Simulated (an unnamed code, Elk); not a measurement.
## P L2,3-edge absorption of GeP

```xyz
2
Lattice="-1.7720 1.7720 2.7905 1.7720 -1.7720 2.7905 1.7720 1.7720 -2.7905" Properties=species:S:1:pos:R:3 pbc="T T T"
Ge    0.0000    0.0000    0.0000
P     0.0000    0.0000    2.3831
```

Atom numbers follow the list: Ge1, P2.

The cell is COD entry 1528443, as deposited and not checked against the literature; nothing was relaxed.

The calculation used DFT, PBE, all-electron APW+lo, Dirac cores, scalar-relativistic bands with second-variational spin-orbit coupling (Elk 11.2.3 with local patches).

The runs use a Γ-centred 13×13×13 k mesh, Fermi–Dirac smearing of 0.272 eV, R·Kmax = 8 on the mean sphere radius, lmax = 10, no spin polarisation; Elk's stock basis has no local orbital for empty d or f shells, so empty levels can lie too high; the unnamed code's LAPW agrees with Elk's plain run of this crystal in finding no gap (where the two part, Elk's levels and gaps are left out); second-variational spin–orbit splittings of p shells run somewhat low.

The P 2p shell is put among the bands by a local orbital, and Im ε is summed over dipole transitions between independent particles: no core hole and no many-body shifts, Lorentzian width 0.27 eV, then smoothed by a Gaussian of σ = 0.45 eV. The mean is that of the xx, yy and zz components. Energies count from the threshold (the core level to the lowest empty state), 119 eV on the Kohn–Sham scale; measured edges lie higher. Transitions from the deeper spin–orbit partner start 0.9 eV higher, and overlap the range shown. Heights depend on the basis, and the smearing of the occupations adds weight just under the threshold. Peak positions grow less certain, by 1 to 2 eV, past some 12 eV over an onset, and fine ripples come from the finite k mesh.

Intensity scaled to 100 at the maximum of the mean:

```csv
E − threshold (eV),mean,E ∥ x,E ∥ y,E ∥ z
-1.5,5,5,5,6
-0.8,8,7,7,9
-0.1,15,14,14,18
0.6,27,25,25,31
1.3,42,41,41,44
2.0,60,61,61,57
2.7,78,79,79,78
3.4,87,85,85,91
4.1,85,83,83,89
4.9,79,78,78,80
5.6,72,72,72,72
6.3,68,68,68,67
7.0,67,67,67,67
7.7,69,68,68,70
8.4,70,69,69,72
9.1,70,69,69,71
9.8,70,70,70,70
10.5,74,75,75,73
11.2,80,81,81,76
11.9,86,88,88,82
12.6,93,94,94,90
13.3,97,97,97,95
14.0,99,100,100,98
14.7,99,100,100,99
15.4,97,99,99,93
16.1,94,99,99,86
16.8,91,96,96,82
17.5,90,93,93,85
```

Task: List the distinct peaks of the mean spectrum (prominence of 5 units or more within this range), on the full energy grid.

Result: 3.6 eV (88), 14.3 eV (100).

Wall times with 2 atoms in the input: unnamed code, 73 s, on one thread (processor not recorded). The unnamed code was a development build.
